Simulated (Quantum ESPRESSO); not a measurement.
## TiMo under changes of volume

One of the cells (15.989 Å³/atom); the others are scaled copies at fixed shape and fractional positions:

```
CELL_PARAMETERS angstrom
1.59357 -2.36042 0.00000
1.59357 2.36042 0.00000
0.00000 0.00000 4.25072
ATOMIC_POSITIONS crystal
Mo 0.00000 0.00000 0.00000
Ti 0.50000 0.50000 0.50000
```

The cell comes from a database or a generator and needn't be the stable form of this composition.

- Program: Quantum ESPRESSO 7.5
- Functional: PBEsol
- Potentials or basis: GBRV 1.5 PBEsol
- Cutoff: 612 eV
- Density cutoff: 4898 eV
- k mesh: 10 × 10 × 6
- Occupations: fermi-dirac, width 0.05 eV
- Spin: no spin polarisation

```tsv
volume (Å³/atom)	energy over the lowest point (meV/atom)	pressure (GPa)
15.030	4.72	4.3
15.350	0.00	0.2
15.669	3.15	-3.6
15.989	?	?
16.309	30.14	-10.1
16.629	52.70	-12.8
16.948	80.56	-15.4
```

Q: What does the run at 15.989 Å³/atom give?

A: Energy over the lowest point 13.41 meV/atom; pressure -7.0 GPa.

Worked out: A Birch-Murnaghan fit of order 3 (a polynomial in V^(-2/3)) to the other rows has its minimum at 15.38 Å³/atom with B0 = V·E''(V) = 187 GPa and B' = 3.7 at fixed shape and positions, which overstates the stiffness. It gives 13.40 meV/atom at 15.989 Å³/atom, against the run's 13.41, and -dE/dV = -6.8 GPa, against -7.0.

Energies are extrapolated to zero smearing.

Timing: 7 timed runs behind this (PBEsol single point; inputs of 2 atoms) needed 27 to 37 s of wall time each (median 30 s), on 2 MPI ranks of AMD EPYC 7R43 (Zen 3). Launch command: `OMP_NUM_THREADS=1 mpirun -n 2 pw.x -nk 2 -in pw.in > pw.out`. The hosts were shared with other jobs, which can slow a run.
